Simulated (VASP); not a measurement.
# Sr3SnO (Pm-3m) in VASP: further runs, part 2 of 2

VASP 6.6.1. The steps go on from the part before.

### Step 4. Band structure, PBE

Contents of POSCAR:

```
Sr3SnO
1.0
    5.1200000000      0.0000000000      0.0000000000
    0.0000000000      5.1200000000      0.0000000000
    0.0000000000      0.0000000000      5.1200000000
Sn Sr O
1 3 1
Direct
    0.0000000000      0.0000000000      0.0000000000
    0.5000000000      0.5000000000      0.0000000000
    0.5000000000      0.0000000000      0.5000000000
    0.0000000000      0.5000000000      0.5000000000
    0.5000000000      0.5000000000      0.5000000000
```

Contents of INCAR.step1:

```
SYSTEM = Sr3SnO
PREC     = Accurate       ! precision mode
ENCUT    = 500            ! plane-wave cutoff, eV
EDIFF    = 1E-7           ! SCF threshold, eV
ISMEAR   = -1             ! smearing method
SIGMA    = 0.05           ! smearing width, eV
LREAL    = .FALSE.        ! projectors in reciprocal space
LASPH    = .TRUE.         ! aspherical terms in the spheres
NELM     = 100            ! most SCF steps
ALGO     = Fast           ! electronic algorithm
ISIF     = 2              ! what is computed and relaxed
LWAVE    = .FALSE.        ! write WAVECAR
LCHARG   = .TRUE.         ! write CHGCAR
GGA      = PE             ! functional
```

Contents of KPOINTS.step1:

```
Automatic mesh
0
G
  5 5 5
  0 0 0
```

Contents of INCAR.step2:

```
SYSTEM = Sr3SnO
PREC     = Accurate       ! precision mode
ENCUT    = 500            ! plane-wave cutoff, eV
EDIFF    = 1E-7           ! SCF threshold, eV
ISMEAR   = 0              ! smearing method
SIGMA    = 0.05           ! smearing width, eV
LREAL    = .FALSE.        ! projectors in reciprocal space
LASPH    = .TRUE.         ! aspherical terms in the spheres
NELM     = 100            ! most SCF steps
ALGO     = Fast           ! electronic algorithm
ISIF     = 2              ! what is computed and relaxed
LWAVE    = .FALSE.        ! write WAVECAR
LCHARG   = .FALSE.        ! write CHGCAR
GGA      = PE             ! functional
ICHARG   = 11             ! starting density
```

Contents of KPOINTS.step2:

```
path GXMGRX,MR
10
line-mode
reciprocal
 0.0000000000  0.0000000000  0.0000000000  G
 0.0000000000  0.5000000000  0.0000000000  X

 0.0000000000  0.5000000000  0.0000000000  X
 0.5000000000  0.5000000000  0.0000000000  M

 0.5000000000  0.5000000000  0.0000000000  M
 0.0000000000  0.0000000000  0.0000000000  G

 0.0000000000  0.0000000000  0.0000000000  G
 0.5000000000  0.5000000000  0.5000000000  R

 0.5000000000  0.5000000000  0.5000000000  R
 0.0000000000  0.5000000000  0.0000000000  X

 0.5000000000  0.5000000000  0.0000000000  M
 0.5000000000  0.5000000000  0.5000000000  R
```

Potentials or basis: VASP PAW PBE potentials, release 54 (Sn, Sr_sv, O).

Command:

```sh
> cat potpaw_PBE.54/Sn/POTCAR potpaw_PBE.54/Sr_sv/POTCAR potpaw_PBE.54/O/POTCAR > POTCAR
> cp INCAR.step1 INCAR
> cp KPOINTS.step1 KPOINTS
> mpirun -np 1 vasp_std > vasp.out
> cp INCAR.step2 INCAR
> cp KPOINTS.step2 KPOINTS
> mpirun -np 1 vasp_std > vasp.out
```

OUTCAR:

```text
SYSTEM = Sr3SnO
   PREC = Accurate
   ENCUT = 500
   EDIFF = 1E-7
   ISMEAR = 0
   LREAL = .FALSE.
   LASPH = .TRUE.
   NELM = 100
   ISIF = 2
   GGA = PE
   ICHARG = 11

 ion  position               nearest neighbor table
   1  0.000  0.000  0.000-   2 3.62   3 3.62   4 3.62   3 3.62   4 3.62   2 3.62   4 3.62   4 3.62
                             2 3.62   3 3.62   3 3.62   2 3.62
   2  0.500  0.500  0.000-   5 2.56   5 2.56   4 3.62   1 3.62   3 3.62   4 3.62   3 3.62   1 3.62
                             3 3.62   3 3.62   1 3.62   4 3.62   4 3.62   1 3.62
   3  0.500  0.000  0.500-   5 2.56   5 2.56   4 3.62   1 3.62   1 3.62   2 3.62   2 3.62   4 3.62
                             2 3.62   2 3.62   1 3.62   4 3.62   1 3.62   4 3.62
   4  0.000  0.500  0.500-   5 2.56   5 2.56   3 3.62   1 3.62   1 3.62   2 3.62   1 3.62   3 3.62
                             1 3.62   2 3.62   3 3.62   2 3.62   2 3.62   3 3.62
   5  0.500  0.500  0.500-   2 2.56   3 2.56   4 2.56   2 2.56   3 2.56   4 2.56

  LATTYP: Found a simple cubic cell.
 ALAT       =     5.1200000000

  Lattice vectors:

 A1 = (   5.1200000000,   0.0000000000,   0.0000000000)
 A2 = (   0.0000000000,   5.1200000000,   0.0000000000)
 A3 = (   0.0000000000,   0.0000000000,   5.1200000000)

Analysis of symmetry for initial positions (statically):
=====================================================================
 Subroutine PRICEL returns:
 Original cell was already a primitive cell.

 Routine SETGRP: Setting up the symmetry group for a
 simple cubic supercell.

 Subroutine GETGRP returns: Found 48 space group operations
 (whereof 48 operations were pure point group operations)
 out of a pool of 48 trial point group operations.

The static configuration has the point symmetry O_h .

Analysis of symmetry for dynamics (positions and initial velocities):
=====================================================================
 Subroutine PRICEL returns:
 Original cell was already a primitive cell.

 Routine SETGRP: Setting up the symmetry group for a
 simple cubic supercell.

 Subroutine GETGRP returns: Found 48 space group operations
 (whereof 48 operations were pure point group operations)
 out of a pool of 48 trial point group operations.

The dynamic configuration has the point symmetry O_h .

 Subroutine INISYM returns: Found 48 space group operations
 (whereof 48 operations are pure point group operations),
 and found     1 'primitive' translations

----------------------------------------------------------------------------------------

                                     Primitive cell

  volume of cell :     134.2177

  direct lattice vectors                    reciprocal lattice vectors
     5.120000000  0.000000000  0.000000000     0.195312500  0.000000000  0.000000000
     0.000000000  5.120000000  0.000000000     0.000000000  0.195312500  0.000000000
     0.000000000  0.000000000  5.120000000     0.000000000  0.000000000  0.195312500

  length of vectors
     5.120000000  5.120000000  5.120000000     0.195312500  0.195312500  0.195312500

  position of ions in fractional coordinates (direct lattice)
     0.000000000  0.000000000  0.000000000
     0.500000000  0.500000000  0.000000000
     0.500000000  0.000000000  0.500000000
     0.000000000  0.500000000  0.500000000
     0.500000000  0.500000000  0.500000000
[... 21 lines left out ...]
    0.500000  0.500000  0.000000  ...  0.500000  0.500000  0.500000

 Generated    10 points on each line segment, for a total of     60 k-points:

 Following reciprocal coordinates:
            Coordinates               Weight
  0.000000  0.000000  0.000000      0.016667
  0.000000  0.055556  0.000000      0.016667
  0.000000  0.111111  0.000000      0.016667
  0.000000  0.166667  0.000000      0.016667
  0.000000  0.222222  0.000000      0.016667
  0.000000  0.277778  0.000000      0.016667
[... 16 lines left out ...]
  0.388889  0.388889  0.000000      0.016667
  0.333333  0.333333  0.000000      0.016667
 [... further k-points ...]
   k-points           NKPTS =     60   k-points in BZ     NKDIM =     60   number of bands    NBANDS=     24
   number of dos      NEDOS =    301   number of ions     NIONS =      5
   total plane-waves  NPLWV =  64000
   dimension x,y,z NGX =    40 NGY =   40 NGZ =   40
   dimension x,y,z NGXF=    80 NGYF=   80 NGZF=   80
   ions per type =               1   3   1
   NGX,Y,Z   is equivalent  to a cutoff of  12.99, 12.99, 12.99 a.u.
   NGXF,Y,Z  is equivalent  to a cutoff of  25.98, 25.98, 25.98 a.u.
 SYSTEM =  Sr3SnO
   PREC   = accura    normal or accurate (medium, high low for compatibility)
   ISTART =      0    job   : 0-new  1-cont  2-samecut
   ICHARG =     11    charge: 1-file 2-atom 10-const
   ISPIN  =      1    spin polarized calculation?
   LNONCOLLINEAR =      F non collinear calculations
   LSORBIT =      F    spin-orbit coupling
   LASPH  =      T    aspherical Exc in radial PAW
   ENCUT  =  500.0 eV  36.75 Ry    6.06 a.u.   9.33  9.33  9.33*2*pi/ulx,y,z
   NELM   =    100;   NELMIN=  2; NELMDL=  0     # of ELM steps
   EDIFF  = 0.1E-06   stopping-criterion for ELM
   LREAL  =      F    real-space projection
   EDIFFG = 0.1E-05   stopping-criterion for IOM
   NSW    =      0    number of steps for IOM
   IBRION =     -1    ionic relax: 0-MD 1-quasi-New 2-CG
   NFREE  =      0    steps in history (QN), initial steepest desc. (CG)
   ISIF   =      2    stress and relaxation
   ISYM   =      2    0-nonsym 1-usesym 2-fastsym
   POTIM  = 0.5000    time-step for ionic-motion
   TEBEG  =    0.0;   TEEND  =   0.0 temperature during run
   PSTRESS=    0.0 pullay stress
   NELECT =      40.0000    total number of electrons
   NUPDOWN=      -1.0000    fix difference up-down
   EMIN   =  10.00;   EMAX   =-10.00  energy-range for DOS
   EFERMI =   0.00;   METHOD = LEGACY
   ISMEAR =     0;   SIGMA  =   0.05  broadening in eV -4-tet -1-fermi 0-gaus
   EFERMI_NEDOS =   21; number of points for ismear=-14 and -15
   IALGO  =     68    algorithm
   IMIX   =      4    mixing-type and parameters
     AMIX     =   0.40;   BMIX     =  1.00
     AMIX_MAG =   1.60;   BMIX_MAG =  1.00
  volume/ion in A,a.u.               =      26.84       181.15
  Fermi-wavevector in a.u.,A,eV,Ry     =   1.093515  2.066444 16.269517  1.195776
  Thomas-Fermi vector in A             =   2.229802
   LORBIT       =      0    0 simple, 1 ext, 2 COOP (PROOUT), +10 PAW based schemes
   GGA     = PE    functional components
   LHFCALC =     F    Hartree Fock is set to
   AEXX    =    0.0000 exact exchange contribution
   IVDW    =     0    specifies the selected vdW correction
   LEPSILON=     F    determine dielectric tensor
   LRPA    =     F    only Hartree local field effects (RPA)
 non-spin polarized calculation
 RMM-DIIS sequential band-by-band and
 Gauss-broadening in eV      SIGMA  =   0.05
  energy-cutoff  :      500.00
  volume of cell :      134.22
 maximum number of plane-waves:      3448
 NGX is ok and might be reduce to    40

 number of electron      40.0000006 magnetization

 Free energy of the ion-electron system (eV)
  ---------------------------------------------------
  ext. energy  EPLUGINS =         0.00000000
  ---------------------------------------------------
  free energy    TOTEN  =       -20.06964074 eV

  energy without entropy =      -20.06706031  energy(sigma->0) =      -20.06835052

 E-fermi :   3.9437     XC(G=0):  -9.3165

 val. band max:        3.9385924971   @ k =   0.0556   0.0556   0.0000
 cond. band min:       3.9521275044   @ k =   0.0000   0.1667   0.0000
 fundamental gap:      0.0135350073
 Fermi energy:         3.9436544558

 k-point     1 :       0.0000    0.0000    0.0000
  band No.  band energies     occupation
      1     -32.0353      2.00000
      2     -31.9081      2.00000
      3     -31.9081      2.00000
      4     -14.5045      2.00000
      5     -14.4078      2.00000
      6     -14.4078      2.00000
[... 637 lines left out ...]
     23       5.9458      0.00000
     24       6.2230      0.00000

 [... further k-points ...]
[... 5 lines left out ...]
  --------------------------------------------------------------------------------------
  -------------------------------------------------------------------------------------
  Total        2.3829430      2.3829430      2.3829430      0.0000000      0.0000000     -0.0000000
  in kB       28.4455509     28.4455509     28.4455509      0.0000000      0.0000000     -0.0000000
  external PRESSURE =      28.4455509 kB  Pullay stress =       0.0000000 kB

 VOLUME and BASIS-vectors are now :
 -----------------------------------------------------------------------------
  energy-cutoff  :      500.00
  volume of cell :      134.22
      direct lattice vectors                 reciprocal lattice vectors
     5.120000000  0.000000000  0.000000000     0.195312500  0.000000000  0.000000000
     0.000000000  5.120000000  0.000000000     0.000000000  0.195312500  0.000000000
     0.000000000  0.000000000  5.120000000     0.000000000  0.000000000  0.195312500

 POSITION                                       TOTAL-FORCE (eV/Angst)
 -----------------------------------------------------------------------------------
      0.00000      0.00000      0.00000         0.000000      0.000000      0.000000
      2.56000      2.56000      0.00000         0.000000      0.000000      0.000000
      2.56000      0.00000      2.56000         0.000000      0.000000      0.000000
      0.00000      2.56000      2.56000         0.000000      0.000000      0.000000
      2.56000      2.56000      2.56000         0.000000      0.000000      0.000000
 -----------------------------------------------------------------------------------
    total drift:                                0.000000      0.000000     -0.000000

  FREE ENERGIE OF THE ION-ELECTRON SYSTEM (eV)
  ---------------------------------------------------
  free  energy   TOTEN  =       -20.0696407418 eV

  energy  without entropy=      -20.0670603075  energy(sigma->0) =      -20.06835052
```

Run time: 7.2 min. Hardware: 1 thread of Intel Xeon Platinum 8488C (Sapphire Rapids), shared host; peak memory 0.34 GiB.

What came out:

* Band gap along the path: none (metal or under the smearing width)

Levels at the corners of the path, in eV from the Fermi level:
```tsv
point	band 17	band 18	band 19	band 20	band 21	band 22	band 23	band 24
Γ	-3.52	-0.21	-0.21	0.08	0.08	0.08	0.56	0.56
X	-3.65	-2.94	-0.87	-0.87	1.08	1.08	2.25	2.39
X	-3.65	-2.94	-0.87	-0.87	1.08	1.08	2.25	2.40
M	-3.78	-2.02	-2.02	-1.18	1.61	2.21	2.25	2.25
M	-3.78	-2.02	-2.02	-1.18	1.61	2.21	2.23	2.25
Γ	-3.52	-0.21	-0.21	0.08	0.08	0.08	0.56	0.56
Γ	-3.52	-0.21	-0.21	0.08	0.08	0.08	0.56	0.56
R	-4.94	-1.09	-1.09	-1.09	0.84	0.84	0.84	2.81
R	-4.94	-1.09	-1.09	-1.09	0.84	0.84	0.84	2.81
X	-3.65	-2.94	-0.87	-0.87	1.08	1.08	2.25	2.39
M	-3.78	-2.02	-2.02	-1.18	1.61	2.21	2.23	2.25
R	-4.94	-1.09	-1.09	-1.09	0.84	0.84	0.84	2.81
```

Caveat: the log is that of the step along the path at fixed density, whose energy, stress, charges and moments have no meaning; spin-orbit coupling is left out, which moves the levels of the heavy elements.

### Step 5. Band structure, SCAN

Contents of INCAR:

```
SYSTEM = Sr3SnO
ALGO = Normal
EDIFF = 1E-6
ENCUT = 520
ISIF = 2
ISMEAR = -1
LASPH = .True.
LCHARG = .False.
LMIXTAU = .True.
LREAL = .False.
LWAVE = .False.
METAGGA = SCAN
NELM = 60
PREC = Accurate
SIGMA = 0.05
```

Contents of KPOINTS:

```
k-points
0
Gamma
  5 5 5
  0 0 0
```

POSCAR is that of step 4.

Contents of KPOINTS_OPT:

```
path GXMGRX,MR
15
line-mode
reciprocal
 0.0000000000  0.0000000000  0.0000000000  G
 0.0000000000  0.5000000000  0.0000000000  X

 0.0000000000  0.5000000000  0.0000000000  X
 0.5000000000  0.5000000000  0.0000000000  M

 0.5000000000  0.5000000000  0.0000000000  M
 0.0000000000  0.0000000000  0.0000000000  G

 0.0000000000  0.0000000000  0.0000000000  G
 0.5000000000  0.5000000000  0.5000000000  R

 0.5000000000  0.5000000000  0.5000000000  R
 0.0000000000  0.5000000000  0.0000000000  X

 0.5000000000  0.5000000000  0.0000000000  M
 0.5000000000  0.5000000000  0.5000000000  R
```

Potentials or basis: VASP PAW PBE potentials, release 64 (Sn_d, Sr_sv, O).

Command:

```sh
> cat potpaw_PBE.64/Sn_d/POTCAR potpaw_PBE.64/Sr_sv/POTCAR potpaw_PBE.64/O/POTCAR > POTCAR
> mpirun -np 1 vasp_std > vasp.out
```

It took 13 min on 1 thread of Intel Xeon Platinum 8375C at 2.90GHz (Ice Lake), shared host; peak memory 0.3 GiB.

Results (log left out):

| Property | Result |
| --- | --- |
| Free energy | -117.3576 eV |
| Pressure | 0.5 GPa |
| Band gap along the path | none (metal or under the smearing width) |

Levels at the corners of the path, in eV from the Fermi level:
```csv
point,band 21,band 22,band 23,band 24,band 25,band 26,band 27,band 28,band 29,band 30
Γ,-3.84,-3.84,-0.06,-0.06,0.01,0.01,0.01,0.77,0.77,0.77
X,-3.96,-3.96,-3.01,-0.92,-0.92,1.23,1.32,2.52,2.67,2.96
X,-3.96,-3.96,-3.01,-0.92,-0.92,1.23,1.32,2.52,2.67,2.96
M,-5.09,-4.09,-2.12,-2.12,-1.24,1.93,2.49,2.50,2.50,2.51
M,-5.09,-4.09,-2.12,-2.12,-1.24,1.93,2.49,2.49,2.50,2.50
Γ,-3.84,-3.84,-0.06,-0.06,0.01,0.01,0.01,0.77,0.77,0.77
Γ,-3.84,-3.84,-0.06,-0.06,0.01,0.01,0.01,0.77,0.77,0.77
R,-5.22,-5.22,-1.22,-1.22,-1.22,1.09,1.09,1.09,3.12,3.12
R,-5.22,-5.22,-1.22,-1.22,-1.22,1.09,1.09,1.09,3.12,3.12
X,-3.96,-3.96,-3.01,-0.92,-0.92,1.23,1.32,2.52,2.67,2.96
M,-5.09,-4.09,-2.12,-2.12,-1.24,1.93,2.49,2.49,2.50,2.50
R,-5.22,-5.22,-1.22,-1.22,-1.22,1.09,1.09,1.09,3.12,3.12
```

Caveat: the PAW data sets were made with another functional, which shifts forces and pressure a little; spin-orbit coupling is left out, which moves the levels of the heavy elements.

### Step 6. Band structure, PBEsol, spin-orbit coupling, no magnetisation

Contents of INCAR:

```
SYSTEM = Sr3SnO
PREC = Accurate
ENCUT = 520
EDIFF = 1E-6
ISMEAR = -1
SIGMA = 0.05
LREAL = .FALSE.
LASPH = .TRUE.
NELM = 100
ALGO = Normal
ISIF = 2
LWAVE = .FALSE.
LCHARG = .FALSE.
LNONCOLLINEAR = .TRUE.
MAGMOM = 0 0 0 0 0 0 0 0 0 0 0 0 0 0 0
LORBIT = 11
LSORBIT = .TRUE.
GGA_COMPAT = .FALSE.
GGA = PS
```

Contents of KPOINTS:

```
Automatic mesh
0
G
  4 4 4
  0 0 0
```

POSCAR is that of step 5.

KPOINTS_OPT, as its differences from that of step 5:

```diff
@@ -1,3 +1,3 @@
 path GXMGRX,MR
-15
+20
 line-mode
```

Potentials or basis: VASP PAW PBE potentials, release 64 (Sn_d, Sr_sv, O).

Command:

```sh
> cat potpaw_PBE.64/Sn_d/POTCAR potpaw_PBE.64/Sr_sv/POTCAR potpaw_PBE.64/O/POTCAR > POTCAR
> mpirun -np 1 vasp_ncl > vasp.out
```

It took 14 min on 1 thread of AMD EPYC 9R45 (Zen 5), shared host; peak memory 0.57 GiB.

It converged, with:

```
Free energy                                           : -23.1172 eV
Pressure                                              : -0.6 GPa
Valence electrons inside the program's atomic spheres : Sn 12.32; Sr 8.03; O 4.95
```

Caveat: the PAW data sets were made with another functional, which shifts forces and pressure a little.

### Step 7. Summary

| level | potentials or basis | spin | k mesh | cutoff (eV) | pressure (GPa) |
| --- | --- | --- | --- | --- | --- |
| PBE | VASP PAW PBE potentials, release 64 (Sn_d, Sr_sv, O_s) | off | 5 × 5 × 5 | 400 | 1.6 |
| PBE | VASP PAW PBE potentials, release 54 (Sn_d, Sr_sv, O) | off | 5 × 5 × 5 | 520 | - |
| PBE | VASP PAW PBE potentials, release 54 (Sn, Sr_sv, O) | off | 5 × 5 × 5 | 500 | - |
| SCAN | VASP PAW PBE potentials, release 64 (Sn_d, Sr_sv, O) | off | 5 × 5 × 5 | 520 | 0.5 |
| PBEsol | VASP PAW PBE potentials, release 64 (Sn_d, Sr_sv, O) | SOC, no magnetisation | 4 × 4 × 4 | 520 | -0.6 |

Alike in all rows: task band structure; cell as given; smearing fermi-dirac 0.05 eV.

Caveats: spin-orbit coupling is left out, which moves the levels of the heavy elements (some runs); the PAW data sets were made with another functional, which shifts forces and pressure a little (some runs).

Total energies depend on the potentials used, so only differences within one code and one set of settings carry meaning.
